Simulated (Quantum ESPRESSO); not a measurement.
Here is a Quantum ESPRESSO 7.5 calculation.

pw.in

```
&CONTROL
  calculation = 'scf'
  prefix = 'pwscf'
  outdir = './tmp'
  pseudo_dir = './pseudo'
  tprnfor = .true.
  tstress = .true.
  disk_io = 'low'
/
&SYSTEM
  ibrav = 0
  nat = 5
  ntyp = 3
  ecutwfc = 118
  nbnd = 34
  occupations = 'smearing'
  smearing = 'fd'
  degauss = 0.00367493
  nspin = 2
  starting_magnetization(1) = 0
  starting_magnetization(2) = 0.1875
  starting_magnetization(3) = 0
/
&ELECTRONS
  conv_thr = 1d-09
  electron_maxstep = 120
  mixing_beta = 0.3
/
ATOMIC_SPECIES
Sr    87.6200 Sr.upf
Fe    55.8450 Fe.upf
O     15.9990 O.upf
CELL_PARAMETERS angstrom
   3.8288137933    0.0000000000    0.0000000000
   0.0000000000    3.8288137933    0.0000000000
   0.0000000000    0.0000000000    3.8288137933
ATOMIC_POSITIONS angstrom
Sr     0.0000000000    0.0000000000    0.0000000000
Fe     1.9144068966    1.9144068966    1.9144068966
O      1.9144068966    1.9144068966    0.0000000000
O      1.9144068966    0.0000000000    1.9144068966
O      0.0000000000    1.9144068966    1.9144068966
K_POINTS automatic
7 7 7 0 0 0
```

The input bands.in:

```
&CONTROL
  calculation = 'bands'
  prefix = 'pwscf'
  outdir = './tmp'
  pseudo_dir = './pseudo'
  disk_io = 'low'
  verbosity = 'high'
/
&SYSTEM
  ibrav = 0
  nat = 5
  ntyp = 3
  ecutwfc = 118
  nbnd = 34
  occupations = 'smearing'
  smearing = 'fd'
  degauss = 0.00367493
  nspin = 2
  starting_magnetization(1) = 0
  starting_magnetization(2) = 0.1875
  starting_magnetization(3) = 0
/
&ELECTRONS
  conv_thr = 1d-08
  electron_maxstep = 120
  mixing_beta = 0.3
  diago_full_acc = .true.
  startingwfc = 'random'
/
ATOMIC_SPECIES
Sr    87.6200 Sr.upf
Fe    55.8450 Fe.upf
O     15.9990 O.upf
CELL_PARAMETERS angstrom
   3.8288137933    0.0000000000    0.0000000000
   0.0000000000    3.8288137933    0.0000000000
   0.0000000000    0.0000000000    3.8288137933
ATOMIC_POSITIONS angstrom
Sr     0.0000000000    0.0000000000    0.0000000000
Fe     1.9144068966    1.9144068966    1.9144068966
O      1.9144068966    1.9144068966    0.0000000000
O      1.9144068966    0.0000000000    1.9144068966
O      0.0000000000    1.9144068966    1.9144068966
K_POINTS crystal
60
 0.0000000000  0.0000000000  0.0000000000 1
 0.0000000000  0.0714285714  0.0000000000 1
 0.0000000000  0.1428571429  0.0000000000 1
 0.0000000000  0.2142857143  0.0000000000 1
 0.0000000000  0.2857142857  0.0000000000 1
 0.0000000000  0.3571428571  0.0000000000 1
 0.0000000000  0.4285714286  0.0000000000 1
 0.0000000000  0.5000000000  0.0000000000 1
 0.0714285714  0.5000000000  0.0000000000 1
 0.1428571429  0.5000000000  0.0000000000 1
 0.2142857143  0.5000000000  0.0000000000 1
 0.2857142857  0.5000000000  0.0000000000 1
 0.3571428571  0.5000000000  0.0000000000 1
 0.4285714286  0.5000000000  0.0000000000 1
 0.5000000000  0.5000000000  0.0000000000 1
 0.4545454545  0.4545454545  0.0000000000 1
 0.4090909091  0.4090909091  0.0000000000 1
 0.3636363636  0.3636363636  0.0000000000 1
 0.3181818182  0.3181818182  0.0000000000 1
 0.2727272727  0.2727272727  0.0000000000 1
 0.2272727273  0.2272727273  0.0000000000 1
 0.1818181818  0.1818181818  0.0000000000 1
 0.1363636364  0.1363636364  0.0000000000 1
 0.0909090909  0.0909090909  0.0000000000 1
 0.0454545455  0.0454545455  0.0000000000 1
 0.0000000000  0.0000000000  0.0000000000 1
 0.0357142857  0.0357142857  0.0357142857 1
 0.0714285714  0.0714285714  0.0714285714 1
 0.1071428571  0.1071428571  0.1071428571 1
 0.1428571429  0.1428571429  0.1428571429 1
 0.1785714286  0.1785714286  0.1785714286 1
 0.2142857143  0.2142857143  0.2142857143 1
 0.2500000000  0.2500000000  0.2500000000 1
 0.2857142857  0.2857142857  0.2857142857 1
 0.3214285714  0.3214285714  0.3214285714 1
 0.3571428571  0.3571428571  0.3571428571 1
 0.3928571429  0.3928571429  0.3928571429 1
 0.4285714286  0.4285714286  0.4285714286 1
 0.4642857143  0.4642857143  0.4642857143 1
 0.5000000000  0.5000000000  0.5000000000 1
 0.4545454545  0.5000000000  0.4545454545 1
 0.4090909091  0.5000000000  0.4090909091 1
 0.3636363636  0.5000000000  0.3636363636 1
 0.3181818182  0.5000000000  0.3181818182 1
 0.2727272727  0.5000000000  0.2727272727 1
 0.2272727273  0.5000000000  0.2272727273 1
 0.1818181818  0.5000000000  0.1818181818 1
 0.1363636364  0.5000000000  0.1363636364 1
 0.0909090909  0.5000000000  0.0909090909 1
 0.0454545455  0.5000000000  0.0454545455 1
 0.0000000000  0.5000000000  0.0000000000 1
 0.5000000000  0.5000000000  0.0000000000 1
 0.5000000000  0.5000000000  0.0625000000 1
 0.5000000000  0.5000000000  0.1250000000 1
 0.5000000000  0.5000000000  0.1875000000 1
 0.5000000000  0.5000000000  0.2500000000 1
 0.5000000000  0.5000000000  0.3125000000 1
 0.5000000000  0.5000000000  0.3750000000 1
 0.5000000000  0.5000000000  0.4375000000 1
 0.5000000000  0.5000000000  0.5000000000 1
```

Potentials or basis: PseudoDojo 0.4 SR PBEsol stringent.

Run with:

```sh
$ OMP_NUM_THREADS=1 mpirun -n 2 pw.x -nk 2 -in pw.in > pw.out
$ OMP_NUM_THREADS=1 mpirun -n 2 pw.x -nk 2 -in bands.in > bands.out
```

(1) Estimate the band gap on the k mesh.

(2) Estimate the absolute moment.

Results:

(1) none (metal or under the smearing width).

(2) 3.68 μB per cell.

Caveat: a cell with one magnetic atom can't hold antiferromagnetic order, which such compounds often take; semilocal functionals often make such compounds metallic where correlation or magnetic order opens a gap, which also shifts bond lengths.

The PBEsol band structure behind this (5 atoms in its input) needed 8.4 min of wall time on 2 MPI ranks of Arm Neoverse V1. The host was shared with other jobs.
